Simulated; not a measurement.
Starting structure, I put at a top Al site (AlAs, F-43m (No. 216), (1 1 1) face):

```xyz
7
Lattice="4.0125 0.0000 0.0000 -2.0063 3.4750 0.0000 0.0000 0.0000 26.3715" Properties=species:S:1:pos:R:3 pbc="T T T"
As    0.0000    0.0000    8.5000
Al    0.0000    2.3166    9.3191
As    0.0000    2.3166   11.7762
Al    2.0063    1.1583   12.5113
As    2.0063    1.1583   15.0891
Al    0.0000    0.0000   15.7615
I     0.0000    0.0000   18.3615
```

The calculation used an electronic-structure code, DFT PBEsol, scalar-relativistic, plane waves, PAW. Settings: cutoff 420 eV, Γ-centred mesh 9×9×1 on the computed 7-atom cell, Gaussian smearing of 0.05 eV; collinear spin from starting moments 0 0 0 0 0 0 1 μB. A dipole correction removes the field between periodic images along c.

Atoms 1, 2, 3 (counted from 1) are held. The cell is fixed. Force threshold 0.03 eV/Å.

```json
{"step": "1", "E − E_final (eV)": "0.121", "largest force (eV/Å)": "1.158"}
{"step": "2", "E − E_final (eV)": "0.005", "largest force (eV/Å)": "0.309"}
{"step": "3", "E − E_final (eV)": "0.002", "largest force (eV/Å)": "0.202"}
{"step": "4", "E − E_final (eV)": "0.000", "largest force (eV/Å)": "0.005"}
{"step": "5", "E − E_final (eV)": "0.000", "largest force (eV/Å)": "0.005"}
```

Problem. What is the final structure?

Solution.
```yaml
crystal:
  lattice:
    - [4.01255, 0.00000, 0.00000]
    - [-2.00627, 3.47497, 0.00000]
    - [0.00000, 0.00000, 26.37152]
  atoms:
    - { symbol: As, position: [0.00000, 0.00000, 0.32232] }
    - { symbol: Al, position: [0.33333, 0.66667, 0.35338] }
    - { symbol: As, position: [0.33333, 0.66667, 0.44655] }
    - { symbol: Al, position: [0.66667, 0.33333, 0.47772] }
    - { symbol: As, position: [0.66667, 0.33333, 0.57068] }
    - { symbol: Al, position: [0.00000, 0.00000, 0.60266] }
    - { symbol: I, position: [0.00000, 0.00000, 0.69820] }
```

The end is the local minimum or symmetric point that this start leads to. The slab is only 7.4 Å thick, so the energy isn't converged with thickness.

Spin-orbit coupling is left out, which matters for the bands of heavy elements.

Cost: 1 run of about 3.8 core-minutes, on Intel Xeon 6975P-C (Granite Rapids) (shared hosts).